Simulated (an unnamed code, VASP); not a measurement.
# BaLiF3 in two plane-wave programs, part 2 of 2

Aim: how closely do two programs agree when they are given the same cell, functional and k mesh? The cell is taken from a series of runs on this material, whose earlier steps may have relaxed, scaled, displaced or heated it; both programs get it as it stands.

VASP 6.6.1 and the unnamed code.

So far: Set-up; the unnamed code: relaxation of cell and atoms, r2SCAN with rVV10.

## (3) VASP: relaxation of cell and atoms, r2SCAN with rVV10

Level of this step: VASP Kohn-Sham DFT of a periodic cell, r2SCAN with rVV10, VASP PAW PBE potentials, recommended; plane waves and PAW (Ba_sv, Li_sv, F) (VASP).

The same cell, functional, mesh and smearing now go to VASP, with its own data sets.

Lines of VASP's logs that name or quote its potential files are left out.

Input file INCAR:

```
  ALGO = Normal
  BPARAM = 11.95
  CPARAM = 0.0093
  EDIFF = 1E-6
  EDIFFG = -0.005
  ENCUT = 600
  IBRION = 2
  ISIF = 3
  ISMEAR = 0
  IVDW_NL = 2
  LASPH = T
  LCHARG = F
  LMIXTAU = T
  LREAL = F
  LUSE_VDW = T
  LWAVE = F
  METAGGA = R2SCAN
  NELM = 80
  NSW = 80
  PREC = Accurate
  SIGMA = 0.02
```

Input file POSCAR:

```
BaLiF3
1.0
    3.9885816400      0.0000000000      0.0000000000
    0.0000000000      3.9885816400      0.0000000000
    0.0000000000      0.0000000000      3.9885816400
Ba Li F
1 1 3
Direct
    0.0000000000      0.0000000000      0.0000000000
    0.5000000000      0.5000000000      0.5000000000
    0.0000000000      0.5000000000      0.5000000000
    0.5000000000      0.5000000000      0.0000000000
    0.5000000000      0.0000000000      0.5000000000
```

Input file KPOINTS:

```
k-points
0
Gamma
  6 6 6
```

PAW data sets: Ba_sv, Li_sv and F (PBE family, release 64).

Run with:

```bash
> mpirun -np 1 vasp_std > vasp.out
```

Numbers of over 12 decimals in the logs are rounded to 6 here.

The log of the run:

```text
[banner, memory and clock lines left out]
POSCAR found type information on POSCAR BaLiF
 POSCAR found :  3 types and       5 ions
|                                                                             |
|                                                                             |
|     You have switched on vdW-DFT.                                           |
|     This routine was written and supplied by Jiri Klimes. We recommend      |
|     that you carefully read and cite the following publications:            |
|       J. Klimes, D.R. Bowler, A. Michelides                                 |
|          J. Phys.: Cond Matt. 22 022201 (2010)                              |
|       J. Klimes, D.R. Bowler, A. Michelides                                 |
|          Phys. Rev. B. 83, 195131 (2011)                                    |
|     and references therein.                                                 |
|                                                                             |

|                                                                             |
|                                                                             |
|     You enforced a specific xc type in the INCAR file but a different       |
|     [... a line on the potential file left out ...]
|     I HOPE YOU KNOW WHAT YOU ARE DOING!                                     |
|                                                                             |

 LDA part: xc-table for (None), standard interpolation
 POSCAR, INCAR and KPOINTS ok, starting setup
 FFT: planning ... GRIDC
 FFT: planning ... GRID_SOFT
 FFT: planning ... GRID
 WAVECAR not read
 entering main loop
N       E                     dE             d eps       ncg     rms          rms(c)
DAV:   1     0.228695394620E+03    0.22870E+03   -0.21142E+04   840   0.187E+03
DAV:   2    -0.527053978783E+02   -0.28140E+03   -0.27231E+03  1102   0.393E+02
DAV:   3    -0.670685028481E+02   -0.14363E+02   -0.14332E+02  1265   0.851E+01
DAV:   4    -0.679025665403E+02   -0.83406E+00   -0.83306E+00  1309   0.132E+01
DAV:   5    -0.679118944851E+02   -0.93279E-02   -0.93278E-02  1116   0.136E+00    0.813E+00
DAV:   6    -0.581068250239E+02    0.98051E+01   -0.37168E+00   960   0.166E+01    0.362E+00
DAV:   7    -0.555336330762E+02    0.25732E+01   -0.21675E+00   955   0.156E+01    0.207E+00
DAV:   8    -0.596907116673E+02   -0.41571E+01   -0.13277E+00   865   0.123E+01    0.119E+00
DAV:   9    -0.553754443716E+02    0.43153E+01   -0.92235E-01   855   0.805E+00    0.128E+00
DAV:  10    -0.559670406342E+02   -0.59160E+00   -0.42813E-01   945   0.632E+00    0.345E-01
DAV:  11    -0.558190854529E+02    0.14796E+00   -0.24811E-02  1131   0.150E+00    0.434E-01
DAV:  12    -0.560961897487E+02   -0.27710E+00   -0.14039E-01   865   0.353E+00    0.182E-01
DAV:  13    -0.560974602340E+02   -0.12705E-02   -0.50583E-03  1001   0.728E-01    0.356E-02
DAV:  14    -0.560969219520E+02    0.53828E-03   -0.75334E-04   988   0.264E-01    0.627E-02
DAV:  15    -0.560967951690E+02    0.12678E-03   -0.11028E-03   975   0.296E-01    0.203E-02
DAV:  16    -0.560973770175E+02   -0.58185E-03   -0.92879E-05   948   0.113E-01    0.174E-02
DAV:  17    -0.560976325343E+02   -0.25552E-03   -0.13147E-04   940   0.117E-01    0.699E-03
DAV:  18    -0.560976322665E+02    0.26784E-06   -0.73347E-06   982   0.254E-02
   1 F= -.56097632E+02 E0= -.56097632E+02  d E =-.560976E+02
       N       E                     dE             d eps       ncg     rms          rms(c)
DAV:   1    -0.561544114794E+02   -0.56779E-01   -0.12231E+00   840   0.953E+00    0.187E+00
DAV:   2    -0.561036217665E+02    0.50790E-01   -0.22433E-01   860   0.359E+00    0.353E-01
DAV:   3    -0.561007772011E+02    0.28446E-02   -0.65895E-03  1039   0.729E-01    0.176E-01
DAV:   4    -0.560963594780E+02    0.44177E-02   -0.47816E-03  1097   0.767E-01    0.622E-02
DAV:   5    -0.560999693672E+02   -0.36099E-02   -0.25657E-03   879   0.652E-01    0.240E-02
DAV:   6    -0.560977688317E+02    0.22005E-02   -0.15913E-03   860   0.521E-01    0.187E-02
DAV:   7    -0.561007626906E+02   -0.29939E-02   -0.52075E-04   855   0.303E-01    0.595E-03
DAV:   8    -0.561008214467E+02   -0.58756E-04   -0.61940E-05  1077   0.917E-02    0.402E-03
DAV:   9    -0.561008310314E+02   -0.95847E-05   -0.29395E-06   785   0.197E-02    0.194E-03
DAV:  10    -0.561008315719E+02   -0.54043E-06   -0.19667E-07   635   0.494E-03
   2 F= -.56100832E+02 E0= -.56100832E+02  d E =-.319931E-02
[... lines that VASP prints between these steps are left out, but for these:]
 reached required accuracy - stopping structural energy minimisation
```

Parts of OUTCAR (step 3):

```text
 ion  position               nearest neighbor table
   1  0.000  0.000  0.000-   3 2.82   4 2.82   5 2.82   3 2.82   5 2.82   3 2.82   4 2.82   3 2.82
                             4 2.82   5 2.82   5 2.82   4 2.82   2 3.45   2 3.45   2 3.45   2 3.45
   2  0.500  0.500  0.500-   3 1.99   4 1.99   5 1.99   4 1.99   5 1.99   3 1.99   1 3.45   1 3.45
                             1 3.45   1 3.45   1 3.45   1 3.45   1 3.45   1 3.45
   3  0.000  0.500  0.500-   2 1.99   2 1.99   1 2.82   1 2.82   1 2.82   1 2.82
   4  0.500  0.500  0.000-   2 1.99   2 1.99   1 2.82   1 2.82   1 2.82   1 2.82
   5  0.500  0.000  0.500-   2 1.99   2 1.99   1 2.82   1 2.82   1 2.82   1 2.82

----------------------------------------------------------------------------------------

  volume of cell :      63.4535

  direct lattice vectors                    reciprocal lattice vectors
     3.988581640  0.000000000  0.000000000     0.250715691  0.000000000  0.000000000
     0.000000000  3.988581640  0.000000000     0.000000000  0.250715691  0.000000000
     0.000000000  0.000000000  3.988581640     0.000000000  0.000000000  0.250715691

 Following reciprocal coordinates:
            Coordinates               Weight
  0.000000  0.000000  0.000000      1.000000
  0.166667  0.000000  0.000000      6.000000
  0.333333  0.000000  0.000000      6.000000
  0.500000  0.000000  0.000000      3.000000
  0.166667  0.166667  0.000000     12.000000
  0.333333  0.166667  0.000000     24.000000
  0.500000  0.166667  0.000000     12.000000
  0.333333  0.333333  0.000000     12.000000
  0.500000  0.333333  0.000000     12.000000
  0.500000  0.500000  0.000000      3.000000
  0.166667  0.166667  0.166667      8.000000
  0.333333  0.166667  0.166667     24.000000
  0.500000  0.166667  0.166667     12.000000
[...]
11      -2.5839      2.00000
     12      -2.1286      2.00000
     13      -2.1286      2.00000
     14      -1.7863      2.00000
     15      -1.6442      2.00000
     16      -1.0545      2.00000
     17      -1.0545      2.00000
     18       7.5459      0.00000
     19       7.5459      0.00000
     20       9.3424      0.00000
     21      10.0994      0.00000

 k-point    12 :       0.3333    0.1667    0.1667
  band No.  band energies     occupation
      1     -42.8773      2.00000
      2     -24.8325      2.00000
      3     -21.8069      2.00000
      4     -21.5585      2.00000
      5     -21.4582      2.00000
      6      -9.6906      2.00000
      7      -9.5956      2.00000
      8      -9.3246      2.00000
      9      -3.3822      2.00000
     10      -2.6951      2.00000
     11      -2.4205      2.00000
     12      -2.2030      2.00000
     13      -2.1059      2.00000
     14      -1.9527      2.00000
     15      -1.5884      2.00000
     16      -1.2321      2.00000
     17      -1.1681      2.00000
     18       8.0913      0.00000
     19       8.6588      0.00000
     20       9.7572      0.00000
     21      10.1041      0.00000

 k-point    13 :       0.5000    0.1667    0.1667
  band No.  band energies     occupation
      1     -42.8769      2.00000
      2     -24.7855      2.00000
      3     -21.8409      2.00000
      4     -21.5952      2.00000
      5     -21.4532      2.00000
      6      -9.6887      2.00000
      7      -9.5862      2.00000
      8      -9.3688      2.00000
      9      -3.2376      2.00000
     10      -2.7524      2.00000
     11      -2.7493      2.00000
     12      -2.2161      2.00000
     13      -2.0065      2.00000
     14      -1.5961      2.00000
     15      -1.5275      2.00000
     16      -1.5014      2.00000
     17      -1.3803      2.00000
     18       8.4782      0.00000
     19       9.1691      0.00000
     20       9.9860      0.00000
     21       9.9993      0.00000

 k-point    14 :       0.3333    0.3333    0.1667
  band No.  band energies     occupation
      1     -42.8765      2.00000
      2     -24.7612      2.00000
      3     -21.7804      2.00000
      4     -21.6079      2.00000
      5     -21.5158      2.00000
      6      -9.8246      2.00000
      7      -9.7276      2.00000
      8      -9.3919      2.00000
      9      -3.3744      2.00000
     10      -2.6649      2.00000
     11      -2.3800      2.00000
     12      -2.1936      2.00000
     13      -2.0333      2.00000
     14      -1.8423      2.00000
     15      -1.4258      2.00000
     16      -1.3789      2.00000
     17      -1.0979      2.00000
     18       8.6511      0.00000
     19       9.2990      0.00000
     20       9.4550      0.00000
     21       9.9782      0.00000

------------------------ aborting loop because EDIFF is reached ----------------------------------------

  FORCE on cell =-STRESS in cart. coord.  units (eV):
  Direction    XX          YY          ZZ          XY          YZ          ZX
  --------------------------------------------------------------------------------------
  augment    67.90404    67.90404    67.90404    -0.00000    -0.00000     0.00000
  -------------------------------------------------------------------------------------
  Total       -0.0029495     -0.0029495     -0.0029495     -0.0000000     -0.0000000     -0.0000000
  in kB       -0.0755092     -0.0755092     -0.0755092     -0.0000000     -0.0000000     -0.0000000
  external PRESSURE =      -0.0755092 kB  Pullay stress =       0.0000000 kB

 VOLUME and BASIS-vectors are now :
 -----------------------------------------------------------------------------
  energy-cutoff  :      600.00
  volume of cell :       62.58
      direct lattice vectors                 reciprocal lattice vectors
     3.970247137 -0.000000000 -0.000000000     0.251873489  0.000000000  0.000000000
    -0.000000000  3.970247137  0.000000000     0.000000000  0.251873489  0.000000000
    -0.000000000 -0.000000000  3.970247137     0.000000000 -0.000000000  0.251873489

 POSITION                                       TOTAL-FORCE (eV/Angst)
 -----------------------------------------------------------------------------------
      0.00000      0.00000      0.00000        -0.000000      0.000000      0.000000
      1.98512      1.98512      1.98512         0.000000      0.000000      0.000000
     -0.00000      1.98512      1.98512         0.000000     -0.000000      0.000000
      1.98512      1.98512      0.00000        -0.000000      0.000000      0.000000
      1.98512     -0.00000      1.98512        -0.000000     -0.000000      0.000000
 -----------------------------------------------------------------------------------
    total drift:                                0.000000     -0.000000     -0.000000

  FREE ENERGIE OF THE ION-ELECTRON SYSTEM (eV)
  ---------------------------------------------------
  free  energy   TOTEN  =       -56.1008315719 eV

  energy  without entropy=      -56.1008315719  energy(sigma->0) =      -56.10083157

 reached required accuracy - stopping structural energy minimisation

[... 6 further parts left out ...]
```

CONTCAR:

```
BaLiF3
   1.00000000000000
     3.9702471369060461   -0.0000000000000000   -0.0000000000000000
    -0.0000000000000000    3.9702471369060461    0.0000000000000000
    -0.0000000000000000   -0.0000000000000000    3.9702471369060461
  Ba              Li              F
     1     1     3
Direct
     0.0000000000000000    0.0000000000000000    0.0000000000000000
     0.5000000000000000    0.5000000000000000    0.5000000000000000
     0.0000000000000000    0.5000000000000000    0.5000000000000000
     0.5000000000000000    0.5000000000000000    0.0000000000000000
     0.5000000000000000    0.0000000000000000    0.5000000000000000
```

## (4) Side by side

Known differences besides the potentials themselves: VASP keeps PBE cores, the unnamed code makes them for the functional; the cutoff is 500 eV in the unnamed code and 600 eV in VASP; the unnamed code adds a Pulay correction to the stress that steers its cell, VASP none. Total energies have different zeros and are not compared.

The two programs side by side:

| quantity | unnamed code | VASP | difference |
| --- | --- | --- | --- |
| volume (Å³) | 62.08 | 62.58 | -0.80 % |
| edge a after relaxation, in the typed setting (Å) | 3.960 | 3.970 | -0.27 % |

## (5) What came out

```
difference in volume (relaxation of cell and atoms, r2SCAN with rVV10) : -0.80 %
```

What this shows: The difference in volume is -0.80 % (relaxation of cell and atoms, r2SCAN with rVV10), within the 1.2 % picked in this series as the mark of a large difference, as far as the stopping tolerances let one tell. How closely two codes agree says nothing of how well the functional describes the real material.

[Lines on the potential files, build, host, timing and source positions are cut from VASP's logs without a mark.]

[Logs are printed without paths, hosts, clocks, repeated set-up lines and the standing remarks that a program may print on its own settings, such as how far it seeks lower states.]

[Hosts, paths, dates, database ids (printed as entryN), source tags and the programs' standing remarks are cut or masked in the printed files.]

[VASP runs that did not converge can be left out without a line of their own.]
